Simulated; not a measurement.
Runs of the program on VIr. Symmetry: P4/mmm, No. 123, tetragonal system. Conventional cell: a = 2.770 Å, b = 2.770 Å, c = 3.651 Å, α = 90.00°, β = 90.00°, γ = 90.00°. Around Ir (site symmetry 4/mmm) lie 8 V at 2.68 Å and 4 Ir at 2.77 Å. V (site symmetry 4/mmm) has 8 Ir at 2.68 Å and 4 V at 2.77 Å as nearest neighbours.

```tsv
task	level	spin	U	cell	k mesh	cutoff (eV)	pressure (GPa)	moment (μB)	relaxed volume (Å³/atom)
relaxation of cell and atoms	LDA	collinear, ferromagnetic start	-	relaxed	7 × 7 × 5	-	0.0	0.00	13.18
relaxation of cell and atoms	BLYP	collinear, ferromagnetic start	-	relaxed	7 × 7 × 5	-	0.0	0.21	14.49
relaxation of cell and atoms	PBEsol	collinear, ferromagnetic start	-	relaxed	7 × 7 × 5	-	0.0	0.00	(a)
relaxation of cell and atoms	RPBE	collinear, ferromagnetic start	-	relaxed	7 × 7 × 5	-	0.0	0.38	(c)
relaxation of cell and atoms	PBE	collinear, ferromagnetic start	-	relaxed	7 × 7 × 5	-	0.0	0.23	13.91
relaxation of cell and atoms	revPBE	collinear, ferromagnetic start	-	relaxed	7 × 7 × 5	-	0.0	0.34	14.07
single point	PBE+U	off	Ir d U = 5 eV, V d U = 5 eV	as given	7 × 7 × 6	269	(b)	-	-
```

Alike in all rows: potentials or basis all-electron LAPW, scalar-relativistic; smearing fermi-dirac 0.05 eV; basis error allowed 0.001 eV/atom.

**Question.** Fill in the values left out.

**Answer.** (a) 13.46; (b) 8.8; (c) 14.14.

Caveats: the k mesh is thin for a metal, which can move the energy by tens of meV per atom; the starting moments weren't kept (some runs); U is the effective U less J, on atomic orbitals that reach past the spheres (some runs); U without spin polarisation on a metal has little footing (some runs); the U is typed as a test and isn't derived for this compound (some runs).

Wall time of the runs with 2 atoms in the input: PBE+U single point, 15 s; PBE cell relaxation, 52 s; RPBE cell relaxation, 60 s; revPBE cell relaxation, 61 s; BLYP cell relaxation, 67 s; LDA cell relaxation, 73 s; PBEsol cell relaxation, 75 s. They ran on 2 threads of Arm Neoverse V1 or Arm Neoverse V2. Launch command: `dft run input.yaml --threads 2 --pin off --max-ram 6144MiB --backend cpu --events-out ev --progress --plain --runs-dir out`. This isn't a like-for-like benchmark. The hosts were shared, so the times are rough. The program was a development build.
